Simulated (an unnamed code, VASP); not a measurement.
# B17P18 (V_B): VASP beside the unnamed code

Aim: how closely do two programs agree when they are given the same cell, functional and k mesh? The cell is taken from a series of runs on this material, whose earlier steps may have relaxed, scaled, displaced or heated it; both programs get it as it stands.

Main program and level: unnamed code; plane waves, with VASP 6.6.1 beside it; r2SCAN.

## 1. Starting point

The cell holds 35 atoms: 17 B and 18 P. Cell: a = 6.415 Å, b = 9.623 Å, c = 9.623 Å, α = 60.0°, β = 60.0°, γ = 60.0°. It derives from BP (BP (F-43m)). Nearest the centre at fractional (0.500, 0.333, 0.667): P19 at 1.94 Å, P20 at 1.96 Å, P22 at 1.96 Å, P28 at 2.00 Å, B10 at 3.18 Å, B16 at 3.19 Å, B6 at 3.19 Å, B3 at 3.20 Å.

As a file:

```
B P
1.0
     0.00000    4.53637    4.53637
     6.80456    0.00000    6.80456
     6.80456    6.80456    0.00000
B P
17 18
Direct
  0.99982 0.00205 0.99950
  0.99836 0.00215 0.33438
  0.99949 0.00181 0.66590
  0.00068 0.33559 0.00136
  0.99948 0.33363 0.33406
  0.00216 0.33432 0.66658
  0.99927 0.66845 0.00075
  0.99996 0.66719 0.33433
  0.00066 0.66907 0.66789
  0.49995 0.00375 0.99701
  0.49827 0.00168 0.33394
  0.49677 0.00266 0.66398
  0.49763 0.33484 0.00225
  0.49683 0.33166 0.33500
  0.49865 0.66885 0.00109
  0.49993 0.66473 0.33600
  0.49769 0.66992 0.66707
  0.37895 0.24980 0.24712
  0.38923 0.24754 0.57981
  0.37650 0.25445 0.91569
  0.37803 0.58046 0.24982
  0.37656 0.58335 0.58675
  0.37785 0.58321 0.91553
  0.37672 0.91645 0.24870
  0.37896 0.91483 0.58204
  0.37800 0.91756 0.91280
  0.87623 0.24965 0.24924
  0.88092 0.24855 0.58079
  0.87852 0.25107 0.91507
  0.87770 0.58177 0.24910
  0.87853 0.58277 0.58336
  0.87694 0.58338 0.91562
  0.87721 0.91644 0.24876
  0.87623 0.91696 0.58194
  0.87768 0.91677 0.91407
```

## 2. The unnamed code: single point, r2SCAN, pair 1

The unnamed code runs on its PAW soft_1 files.

A single point takes one fixed geometry, so differences don't come from the geometry; what else differs is listed under the comparison.

The input, input.yaml:

```yaml
crystal:
  checkpoint: "../qm2_M3.relax.run"
  host: checkpoint
basis:
  ecutwfc: 500
  xc_grid: 2
hamiltonian:
  xc: r2scan
  pseudopotentials: { kind: paw, paw: { folder: soft_1 } }
kpoints:
  mp_grid: { grid: [2, 2, 2], shift: [0.5, 0.5, 0.5] }
scf:
  occupations: { method: fermi_dirac, width: 0.01 }
  max_iter: 60
output:
  forces: true
  eigenvalues: true
  charged_corrections: { defect_position: [0.5, 0.333333, 0.666667] }
checkpoint:
  read: "../qm2_M3.relax.run"
  write: "../qm2_M3.point_neutral.run"
  compress: false
  write_wavefunctions: false
  write_every: 100000
magnetization:
  spin_polarized: true
  initial_magnetization: 1
  spin_locking: { lock_magnetization: hard }
```

On the command line:

```console
> dft run input.yaml --threads 8 --pin off --max-ram 15073MiB --backend cpu --events-out ev --progress --plain --runs-dir out
```

Numbers of over 12 decimals in the logs are rounded to 6 here.

The program printed:

```text
Warning: This run holds its total moment fixed (magnetization.spin_locking.lock_magnetization: hard) and mixes its density by anderson or broyden (scf.mixing.algorithm, typed or taken by auto). Slabs with a fixed moment have converged under broyden above another state at the same moment, at the default mixing steps and at smaller ones, and under scf.lower_state_search: standard, light or off a state that such a mixer [...]
checkpoint.read: neither the saved density nor the saved orbitals are used: the state is of another total charge, and does not settle where this run's electrons and spins go. The run starts from its atoms. Which states do: the manual's quickstart, A charge series.
crystal.checkpoint: the structure is that of <dir>, a `relax` run, at its step 7: its result, under r2scan at a charge of -2 e; 35 atoms read, 1 with a starting moment; this deck's charge is 0 e; this run starts in the magnetic order that was found there; no density is read with it (checkpoint.read); crystal.structure_sha256 for this input is
Engine: dft, x86_64-unknown-linux-gnu
Pseudopotentials: kind: paw
Pseudopotential: B, paw, valence charge 3, recommended cutoff 500 eV (meta_gga), soft_1/B.paw
Pseudopotential: P, paw, valence charge 5, recommended cutoff 500 eV (meta_gga), soft_1/P.paw
Functional definition: r2SCAN
  parameter k0 = 0.174
  parameter k1 = 0.065
  parameter a1 = 4.9479
  exchange = r2scan_x(k0 = k0, k1 = k1, a1 = a1)
  correlation = r2scan_c
Crystal: 35 atoms, lattice volume = 420.086 Å³
Basis set: ecut = 500 eV, 10687 PW (Γ), exchange–correlation on 96×144×144 points (8 copies of the dense FFT grid, shifted against one another)
Bands: 106, of which v1, the nominal top of the filled ones, is band 71 counted from 1 (70 counted from 0)
Symmetry: 1 space group operations
Space group: P1 (ITA 1), of the structure as read, at distance tolerance 7.5e-5 Å
Magnetic group: BNS 1.1 (UNI 1), of the structure as read, at distance tolerance 7.5e-5 Å
k-points: 4 of 8 (time reversal used)
Non-local potential: B, projectors of the file, l = 0: 2, l = 1: 2, l = 2: 1
Non-local potential: P, projectors of the file, l = 0: 2, l = 1: 2, l = 2: 1
PAW form: soft (Blöchl's): semilocal exchange-correlation on the pseudo side does not see the compensation charge
PAW frozen core: B, regenerated for the run's functional (the file was generated under x = pbe(κ = 0.804, μ = 0.219515), c = pbe(β = 0.066725))
PAW frozen core: P, regenerated for the run's functional (the file was generated under x = pbe(κ = 0.804, μ = 0.219515), c = pbe(β = 0.066725))
PAW one-centre angular grid: B, 302 points (default); XC on 223 of its mesh's 2233 points in the sphere
PAW one-centre angular grid: P, 302 points (default); XC on 160 Gauss nodes
Initial density: superposition of atomic densities (chi_scale 0.1, normalization cell)
Starting moments: Σ|m| = 1 μB on 1 of 35 sites
Initial wavefunctions: pseudopotential atomic-orbital guess
Functional: x = r2scan, c = r2scan; τ floored in thin density (d = 2e-4 eV/Å³)
SCF iter   1: F=—  HF=-16346.104208 eV  |F-HF|=—  |Δ(HF+E_count)|=         —  Δρ=4.12e-2 (↑4.12e-2 ↓4.12e-2)  dr2=3.16e1  dr2_τ=8.89e-1  dr2_m=6.05e-2  M=1.000 μB ∫|m|=1.043 μB  β_m=1.20  ethr=3.10e-3  ⟨swp⟩=7.0  Hψ=4307  notcnv=0  defer=64
preconditioner: auto → Resta (q_TF=auto, 2.274 Å⁻¹)  ε∞=4.6  [insulator: Δε(μ)=0.171 eV  Ē_g=11.403 eV  σ=0.010 eV  W_gap=0.59  n_scr=82 (ndim 8)  ℏωp=21.5 eV  f_vac=0.000  D(μ)=15.95/eV (n_scr^D=122)  ε∞_Penn≈4.6]
spin=Collinear: Resta preconditioning applied to the charge; magnetization (m = ρ↑ − ρ↓) channel mixes plain (no charge-response kernel on spin).
SCF iter   2: F=—  HF=-16341.982626 eV  |F-HF|=—  |Δ(HF+E_count)|=    4.12e0  Δρ=2.83e-2 (↑2.83e-2 ↓2.81e-2)  dr2=1.39e1  dr2_τ=2.92e-2  dr2_m=2.04e-3  M=1.000 μB ∫|m|=1.050 μB  β_m=1.20  ethr=3.10e-3  ⟨swp⟩=2.0  Hψ=1443  notcnv=0  defer=236  κ⁻¹=1.0e0(r=1)
preconditioner: auto → Kerker (q_TF=auto, 2.274 Å⁻¹)  [metal: Δε(μ)=0.015 eV  Ē_g=11.346 eV  σ=0.010 eV  W_gap=0.33  n_scr=82 (ndim 8)  ℏωp=21.5 eV  f_vac=0.000  D(μ)=14.80/eV (n_scr^D=120)]
spin=Collinear: Kerker preconditioning applied to the charge; magnetization (m = ρ↑ − ρ↓) channel mixes plain (no charge-response kernel on spin).
[...]
this state was not tested for a lower state beside it, because the mixer in use, unlike msr1, does not test its closes by its own steps (another_mixer; see scf.mixing.algorithm and scf.lower_state_search)
SCF converged after 20 iterations
Magnetization: 1.0000 μB (71.0000 up, 70.0000 down)
Absolute magnetization: 1.0992 μB (∫|ρ↑−ρ↓|, with the PAW one-centre terms)
Spin contamination: 0.0330 ħ² per cell (⟨S²⟩ above its minimum at these occupations)
Per-site moments (μB) at R_I (Å): [(0.000240308, 0.807112), (0.014592, 0.793733), (-0.00140988, 0.802240), (0.00913517, 0.794251), (0.00723801, 0.799806), (0.086288, 0.802929), (0.00779837, 0.803205), (0.00148849, 0.806353), (0.00725619, 0.799775), (0.086049, 0.802744), (0.00877518, 0.805265), (0.000775358, 0.805122), (-0.000222051, 0.804919), (0.015852, 0.815173), (0.000242233, 0.807171), (0.014589, 0.793873), (0.00 [...]
Free energy (F): -16339.851414 eV
Harris-Foulkes:  -16339.851414 eV  (|F-HF|=1.07e-9)
Internal energy: -16339.850918 eV  (E = F + TS)
E sigma→0 (E₀):  -16339.851166 eV
Entropy (-TS):   -0.000496 eV (-0.014 meV/atom)
Fermi energy:    9.140029 (↑ 9.140029, ↓ 9.125360) eV
--- Per-component energies (eV) ---
  E_band       = 306.301633
  E_kinetic    = 2109.168045
  E_local      = -1139.748247  (includes V_loc(G=0)·N_el)
  E_nonlocal   = 694.313103
  E_hartree    = 324.737220
  E_xc         = -1789.109097
  E_vxc        = -1912.326613  (∫ρ·V_xc dr)
  E_paw        = -11541.657544  (= ΣΔE_a)
  E_vpaw       = -181.576768  (= ΣTr[D̂ρ^β])
  E_aug_tail   = 0.000005  (compensation charges beyond the density's cutoff)
  E_vtau       = 86.997428  (kinetic-family band-sum trace: ∫τ·v_τ [+ j·A + Jᵃ·Aᵃ] dr)
  E_ewald      = -4995.605724
  E_core_change = -1.948678  (= ΣΔE_core)
  E_smearing   = -0.000496  (= −TS)
  E_closure    = 0.000000  (closes the sum)
  Σ components = -16339.851414   (vs F -16339.851414, Δ=0.00e0)
--- Forces (eV/Å), atoms counted from 1 ---
  atom   1  B     -0.36306423    -0.00889006     0.03600800
  atom   2  P      0.41333731     0.11657977    -0.55180504
  atom   3  B     -0.65256754     0.02743790     0.02069457
  atom   4  P      0.15311018    -0.88409458    -0.89198496
  atom   5  B     -0.29182802     0.01257364    -0.03862085
  atom   6  P      0.14031611     0.14000610    -0.24454666
  atom   7  B     -0.64455549    -0.18829504     0.04703208
  atom   8  P      0.62434319    -0.10863880     0.06112430
  atom   9  B     -0.29017094    -0.03363441     0.01314289
  atom  10  P      0.13759377    -0.25332526     0.13742477
  atom  11  B     -0.02490089     0.02502887     0.02186911
  atom  12  P      0.60706175    -0.02417867    -0.01115209
  atom  13  B     -0.52597545     0.01537703     0.01262203
  atom  14  P      0.34806879    -0.04097529    -0.04491539
  atom  15  B     -0.35865570     0.03144741    -0.01687259
  atom  16  P      0.41628405    -0.54745528     0.11034265
  atom  17  B     -0.64885364     0.04716232    -0.18151324
  atom  18  P      0.61810157     0.05061628    -0.11281124
  atom  19  B     -0.25404167    -0.02680367     0.11184308
  atom  20  P      0.32209067     0.02855072     0.01559921
  atom  21  B     -0.57627449     0.05352797     0.05334125
  atom  22  P      0.23090048     0.50021369     0.49778280
  atom  23  B     -0.17852201     0.48416764     0.20361836
  atom  24  P      0.36687609     0.05499932    -0.20083136
[...]
atom  28  P      0.36589516    -0.20077213     0.05896844
  atom  29  P      0.64011820     0.01760831     0.00929833
  atom  30  B     -0.52758384     0.01097243     0.00720757
  atom  31  P      0.30346547    -0.01276022    -0.00804724
  atom  32  B     -0.25158614     0.11706448    -0.02645192
  atom  33  P      0.32082575     0.01365099     0.03034896
  atom  34  B     -0.74639493     0.51333760    -0.13835969
  atom  35  P      0.63603215     0.05098816    -0.03038458
  max |Σ_I F_I| component: 3.09e-3 eV/Å
--- Band table (eV; the first three rows and the last of 8) ---
  k-point 0 ↑: bands = [... 67 lower, 7.8294, 8.1001, 8.7810, 9.0998, 9.5582, 11.1426, 11.4297, 11.7800, ... 31 higher]
  k-point 1 ↑: bands = [... 67 lower, 7.4973, 7.8496, 8.2735, 9.0241, 9.1868, 11.0122, 11.8697, 12.0106, ... 31 higher]
  k-point 2 ↑: bands = [... 67 lower, 7.4973, 7.8504, 8.2740, 9.0233, 9.1872, 11.0119, 11.8697, 12.0103, ... 31 higher]
  k-point 3 ↓: bands = [... 67 lower, 7.4839, 7.7426, 8.6127, 9.4675, 9.5607, 10.8683, 11.1597, 11.1773, ... 31 higher]
```

The job ended after 13 s (8 threads of Intel Xeon 6975P-C (Granite Rapids), shared host; peak memory 2.5 GiB).

## 3. VASP: single point, r2SCAN, pair 1

The same cell, functional, mesh and smearing now go to VASP, with its own data sets.

Lines of VASP's logs that name or quote its potential files are left out.

The input, INCAR:

```
SYSTEM = B17P18
PREC = Accurate
ENCUT = 460
EDIFF = 1E-06
NELM = 200
ISMEAR = -1
SIGMA = 0.01
LREAL = Auto
ALGO = Normal
METAGGA = R2SCAN
LASPH = .TRUE.
NBANDS = 96
ISPIN = 2
MAGMOM = 0 -0 0.01 0.01 0.01 0.01 -0 0 0.01 0.01 -0 0.01 0.01 0.01 0 0.01 0.01 0.01 0.01 0.09 0 0.09 0 0.02 0.01 0 0.01 0.07 0 0 0 0 0 0.01 0
LORBIT = 11
LWAVE = .FALSE.
LCHARG = .FALSE.
ISIF = 2
ISYM = 0
NUPDOWN = 1
GGA_COMPAT = .FALSE.
LMIXTAU = .TRUE.
KPAR = 4
```

The input, POSCAR:

```
B17P18
1.0
    0.0000000000      4.5363708171      4.5363708171
    6.8045562257      0.0000000000      6.8045562257
    6.8045562257      6.8045562257      0.0000000000
B P
17 18
Direct
    0.9998204606      0.0020534306      0.9995041603
    0.9983587815      0.0021467555      0.3343825496
    0.9994905020      0.0018109459      0.6658974263
    0.0006833815      0.3355876811      0.0013607056
    0.9994827708      0.3336266295      0.3340619012
    0.0021610122      0.3343179458      0.6665806733
    0.9992699566      0.6684546557      0.0007474899
    0.9999648025      0.6671859371      0.3343255670
    0.0006569755      0.6690704209      0.6678928850
    0.4999505020      0.0037491849      0.9970107575
    0.4982703434      0.0016764289      0.3339376324
    0.4967681536      0.0026607770      0.6639768853
    0.4976286358      0.3348353815      0.0022506828
    0.4968282639      0.3316609732      0.3349968841
    0.4986524393      0.6688452299      0.0010944046
    0.4999284578      0.6647325989      0.3359952484
    0.4976880852      0.6699238380      0.6670665312
    0.3789464305      0.2498023227      0.2471177482
    0.3892268877      0.2475357572      0.5798108694
    0.3764950452      0.2544514650      0.9156935503
    0.3780328880      0.5804553668      0.2498159071
    0.3765635061      0.5833544129      0.5867467070
    0.3778506314      0.5832074014      0.9155344052
    0.3767178193      0.9164536576      0.2487020650
    0.3789634307      0.9148346065      0.5820369840
    0.3779954727      0.9175594012      0.9128019128
    0.8762346210      0.2496511618      0.2492422529
    0.8809190048      0.2485522135      0.5807938841
    0.8785216469      0.2510664980      0.9150679626
    0.8776979414      0.5817719041      0.2491000594
    0.8785345614      0.5827712743      0.5833576208
    0.8769370193      0.5833768226      0.9156200596
    0.8772141042      0.9164432963      0.2487635573
    0.8762265463      0.9169642548      0.5819384933
    0.8776817561      0.9167670561      0.9140707103
```

The input, KPOINTS:

```
Points of the shifted mesh
8
Reciprocal
 0.2500000000  0.2500000000  0.2500000000 1
 0.2500000000  0.2500000000  0.7500000000 1
 0.2500000000  0.7500000000  0.2500000000 1
 0.2500000000  0.7500000000  0.7500000000 1
 0.7500000000  0.2500000000  0.2500000000 1
 0.7500000000  0.2500000000  0.7500000000 1
 0.7500000000  0.7500000000  0.2500000000 1
 0.7500000000  0.7500000000  0.7500000000 1
```

The projector-augmented-wave data sets are B and P (PBE family, release 64).

On the command line:

```console
> mpirun -np 4 vasp_std
```

The program printed:

```text
[banner, memory and clock lines left out]
running    4 mpi-ranks, on    1 nodes
[...]
|                                                                             |
|               ----> ADVICE to this user running VASP <----                  |
|                                                                             |
|     You enforced a specific xc type in the INCAR file but a different       |
|     [... a line on the potential file left out ...]
|     I HOPE YOU KNOW WHAT YOU ARE DOING!                                     |
|                                                                             |

 LDA part: xc-table for (None), standard interpolation
 POSCAR, INCAR and KPOINTS ok, starting setup
[...]
entering main loop
       N       E                     dE             d eps       ncg     rms          rms(c)
DAV:   1     0.338483416961E+03    0.33848E+03   -0.59360E+04  3072   0.122E+03
DAV:   2    -0.292223703965E+03   -0.63071E+03   -0.59691E+03  3752   0.217E+02
DAV:   3    -0.332332731911E+03   -0.40109E+02   -0.39540E+02  3840   0.522E+01
DAV:   4    -0.333131546285E+03   -0.79881E+00   -0.79384E+00  3880   0.799E+00
[...]
DAV:  20    -0.300228902602E+03   -0.67088E-05   -0.15786E-04  3808   0.198E-02    0.553E-03
DAV:  21    -0.300228904383E+03   -0.17810E-05   -0.28762E-05  3744   0.880E-03    0.528E-03
DAV:  22    -0.300228904565E+03   -0.18215E-06   -0.24383E-06  2192   0.270E-03
   1 F= -.30022890E+03 E0= -.30022883E+03  d E =-.156047E-03  mag=     1.0000
```

Parts of OUTCAR (step 3):

```text
  Total        1.2865712     -4.4093745     -4.3978250      0.9380743     -4.2637619      0.9464212
  in kB        4.9068891    -16.8170343    -16.7729853      3.5777474    -16.2616785      3.6095818
  external PRESSURE =      -9.5610435 kB  Pullay stress =       0.0000000 kB

 POSITION                                       TOTAL-FORCE (eV/Angst)
 -----------------------------------------------------------------------------------
      6.81515     11.33674      4.54953        -0.360871     -0.001497      0.040503
      2.28993      6.80425      4.54353        -0.650892      0.037143      0.029402
      4.54346      9.06520      4.54638        -0.300610      0.030960     -0.026578
      2.29278      0.01236      2.28663        -0.646622     -0.175553      0.060871
      4.54332      6.80717      6.80421        -0.299242     -0.021692      0.031465
      6.81067      4.54559      2.28469        -0.032718      0.056742      0.054111
      4.55362      4.53815      9.08160        -0.521826      0.017795      0.014983
      6.81484      6.81115      9.07612        -0.355520      0.035953     -0.011160
      9.09744      4.54769      4.55571        -0.650101      0.060758     -0.170044
      6.80973      9.05218      2.29347        -0.270980     -0.022820      0.121339
      2.28370      4.53264      2.27175        -0.579067      0.067647      0.066716
      4.53617      6.77159      2.27163        -0.171214      0.537150      0.234291
      2.29372      2.27274      4.53583        -0.761436     -0.125002      0.545227
      4.53631      4.53330      4.51060        -0.176215      0.225543      0.536273
[...]
-----------------------------------------------------------------------------------
    total drift:                               -0.016636     -0.003386      0.006139

  FREE ENERGIE OF THE ION-ELECTRON SYSTEM (eV)
  ---------------------------------------------------
  free  energy   TOTEN  =      -300.2289045654 eV

  energy  without entropy=     -300.2287485182  energy(sigma->0) =     -300.22882654

 magnetization (x)
# of ion       s       p       d       tot
------------------------------------------
    1       -0.000   0.000   0.000   0.000
    2       -0.000  -0.001   0.000  -0.002
    3        0.001   0.007   0.000   0.008
    4        0.001   0.008   0.000   0.009
    5        0.001   0.007   0.000   0.008
    6        0.002   0.007   0.000   0.009
    7       -0.000  -0.000   0.000  -0.001
    8       -0.000   0.000   0.000   0.000
    9        0.001   0.008   0.000   0.009
   10        0.002   0.011   0.000   0.013
   11       -0.000  -0.001   0.000  -0.001
   12        0.001   0.011   0.000   0.013
   13       -0.000   0.006   0.000   0.005
[...]
--------------------------------------------------
tot          0.073   0.510   0.000   0.583

[... 3 further parts left out ...]
[key lines of the parts left out:]
E-fermi :   7.3278
```

The run ends at a pressure of -0.96 GPa, with forces up to 1.4 eV/Å.

## 4. Differences

Known differences besides the potentials themselves: VASP starts from the moments at which the unnamed code ended; VASP keeps PBE cores, the unnamed code makes them for the functional; the cutoff is 500 eV in the unnamed code and 460 eV in VASP (PREC = Accurate, projectors in real space); site moments are counted in spheres of each program's own size. Total energies have different zeros and are not compared.

The two programs side by side:

| quantity | unnamed code | VASP | difference |
| --- | --- | --- | --- |
| total moment, fixed by the input (μB) | 1.00 | 1.00 | 0.00 |
| moment on P28 (μB) | 0.07 | 0.14 | -0.07 |
| moment on P20 (μB) | 0.09 | 0.13 | -0.05 |
| moment on P22 (μB) | 0.09 | 0.13 | -0.05 |

Forces on 9 of the 35 atoms, those with the largest forces and the largest differences (eV/Å; atoms numbered as in POSCAR):

| atom | unnamed code x, y, z | VASP x, y, z |
| --- | --- | --- |
| B9 | -0.649, 0.047, -0.182 | -0.650, 0.061, -0.170 |
| B13 | -0.758, -0.137, 0.511 | -0.761, -0.125, 0.545 |
| B17 | -0.746, 0.513, -0.138 | -0.751, 0.548, -0.127 |
| P18 | 0.413, 0.117, -0.552 | 0.409, 0.087, -0.586 |
| P19 | 0.153, -0.884, -0.892 | 0.156, -0.963, -0.973 |
| P20 | 0.140, 0.140, -0.245 | 0.185, 0.133, -0.287 |
| P22 | 0.138, -0.253, 0.137 | 0.183, -0.302, 0.136 |
| P25 | 0.416, -0.547, 0.110 | 0.416, -0.580, 0.078 |
| P28 | 0.231, 0.500, 0.498 | 0.189, 0.518, 0.506 |

The forces differ by 21 meV/Å r.m.s., which is 6.1 % of the r.m.s. force of 0.343 eV/Å (both taken over all components).

[end of part 1 of 2]

[Lines on the potential files, build, host, timing and source positions are cut from VASP's logs without a mark.]

[Logs are printed without paths, hosts, clocks, repeated set-up lines and the standing remarks that a program may print on its own settings, such as how far it seeks lower states.]

[Hosts, paths, dates, database ids (printed as entryN), source tags and the programs' standing remarks are cut or masked in the printed files.]

[VASP runs that did not converge can be left out without a line of their own.]
